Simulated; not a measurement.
## TbO2: equation of state with PBE

TbO2:

```xyz
3
Lattice="0.0000 2.6100 2.6100 2.6100 0.0000 2.6100 2.6100 2.6100 0.0000" Properties=species:S:1:pos:R:3 pbc="T T T"
Tb    0.0000    0.0000    0.0000
O     3.9150    3.9150    3.9150
O     1.3050    1.3050    1.3050
```

```yaml
Program: an electronic-structure code
Task: equation of state
Functional: PBE
Potentials_or_basis: built-in PAW
Cutoff: 420 eV
Density_cutoff: 1680 eV
k_mesh: 9 × 9 × 9
Occupations: fermi-dirac, width 0.05 eV
Spin: collinear spin, ferromagnetic start
Starting_moments: "[6.0, 0.0, 0.0] μB"
```

The equilibrium volume is 12.58 Å³/atom (rough: see the caveat) and the bulk modulus is 170 GPa (rough).

Energy against volume, from the lowest point:
| volume (Å³/atom) | energy (meV/atom) |
| --- | --- |
| 11.142 | 108.29 |
| 11.379 | 72.57 |
| 11.616 | 44.98 |
| 11.853 | 24.58 |
| 12.090 | 10.70 |
| 12.327 | 2.67 |
| 12.564 | 0.00 |

All runs of the series together: 67 s on 2 threads of Arm Neoverse V1 (shared host).

Caveat: the minimum lies near or beyond the end of the volumes run; without U or exact exchange the f levels are misplaced, which can close gaps and shift moments and volumes. The state reached can hang on the start; a lower one may exist.
